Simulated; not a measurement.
**NbTlWO6: Nb-93 nuclear quadrupole resonance**

Cell: a Materials Project structure (computed, not necessarily an observed phase).

Space group Imma (No. 74); a = 7.4021, b = 7.4717, c = 10.5480 Å.

```
site  Wyckoff  site symmetry       x       y       z
  Nb       4b          2/m..  0.0000  0.5000  0.5000
  Tl       4e            mm2  0.5000  0.7500  0.3737
   W       4c          .2/m.  0.2500  0.2500  0.2500
  O7       4e            mm2  0.5000  0.2500  0.3092
  O8       4e            mm2  0.0000  0.7500  0.4353
  O9      16j              1  0.6909  0.4331  0.1273
```

One atom of each set is listed; the run and its k-mesh use a cell of 18 atoms with edges of 7.45, 7.45, 7.45 Å.

All values are calculated (DFT, PBE, plane waves and PAW, scalar-relativistic, 420 eV cutoff, Γ-centred 5×5×5 k-points, Fermi–Dirac smearing 0.02 eV), not measured.

Nb-93: I = 9/2, Q = -320.0 mb (year-2017 value). Static lattice, zero field.

**Question.** The simulated lines lie at 3.06, 3.45, 4.74, 6.48, 6.51 MHz. What are |C_Q|, η and |V_zz| at Nb?

**Answer.** For I = 9/2 and η = 0 the lines are |C_Q|/24 times 1, 2, 3 and 4; η shifts the lowest up most. At large η the states mix, and weaker lines appear at sums of the main ones; lines under 5 % of the strongest are left out. Here |C_Q| = 39.6 MHz, η = 0.46 and |V_zz| = 5.11 × 10²¹ V/m². The calculation gives V_zz negative; the lines don't show the sign. The site has 6 O at 1.99–2.01 Å.

At this cell the principal stresses reach 5 GPa in size with PBE, which can matter for small gradients. The largest force is 0.4 eV/Å, so the atoms aren't at the calculated equilibrium and relaxing them would move these values. Without spin–orbit coupling (the program notes it for Nb) the gradients can shift by some per cent, and by up to a factor of two, as the program warns.

Timing: the run behind this (18 atoms in its input) needed 78 s of wall time on one thread of Arm Neoverse V1. Command: `dft run input.yaml --threads 1 --pin off --max-ram 2560MiB --backend cpu --events-out ev --progress --plain --runs-dir out`. The host was shared with other jobs. The program was a development build.
